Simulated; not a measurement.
Wanted: the native input for a run.

| Quantity | Value |
| --- | --- |
| Task | band structure |
| Functional | revPBE |
| Potentials or basis | built-in PAW |
| Cutoff | 420 eV (not typed: the program's choice for these potentials) |
| k mesh | 9 × 9 × 9 |
| Occupations | fermi-dirac, width 0.05 eV |
| Spin | no spin polarisation |
| Path | [["G", "X", "M", "G", "R", "X"], ["M", "R"]] |
| Points for each segment of the path | 14 |

TiRh:

```xyz
2
Lattice="3.1152 0.0000 0.0000 0.0000 3.1152 0.0000 0.0000 0.0000 3.1152" Properties=species:S:1:pos:R:3 pbc="T T T"
Rh    0.0000    0.0000    0.0000
Ti    1.5576    1.5576    1.5576
```

The cell comes from a database or a generator and needn't be the stable form of this composition.

These files were run (other wordings do the same):

input.yaml

```yaml
crystal:
  lattice:
    - [3.115202, 0.0, 0.0]
    - [0.0, 3.115202, 0.0]
    - [0.0, 0.0, 3.115202]
  atoms:
    - { symbol: Rh, position: [0.0, 0.0, 0.0] }
    - { symbol: Ti, position: [0.5, 0.5, 0.5] }
hamiltonian:
  xc: revpbe
  pseudopotentials: { kind: paw }
kpoints:
  mp_grid: { grid: [9, 9, 9] }
  band_path:
    path:
      - [[0.0, 0.0, 0.0], [0.0, 0.5, 0.0], [0.5, 0.5, 0.0], [0.0, 0.0, 0.0], [0.5, 0.5, 0.5], [0.0, 0.5, 0.0]]
      - [[0.5, 0.5, 0.0], [0.5, 0.5, 0.5]]
    npoints: 14
scf:
  occupations: { method: fermi_dirac, width: 0.05 }
  n_extra_bands: 6
output:
  forces: true
  stress: true
  eigenvalues: true
  fatbands: false
  write_density: true
  write_potential: true
  elf: true
  volumetric_format: npy
```

Potentials or basis: built-in PAW.

Launch:

```sh
$ dft run input.yaml --threads 2 --pin off --max-ram 5632MiB --backend cpu --events-out ev --progress --plain --runs-dir out
```

Results of the run:

- Pressure: 2.0 GPa
- Band gap on the k mesh: none (metal or under the smearing width)

Caveat: the PAW data sets come from PBE, with cores solved anew for the run's functional, which leaves a small shift of forces and pressure.

Run time: 2.4 s on 2 threads of Arm Neoverse N1 (shared host), peak memory 0.38 GiB.
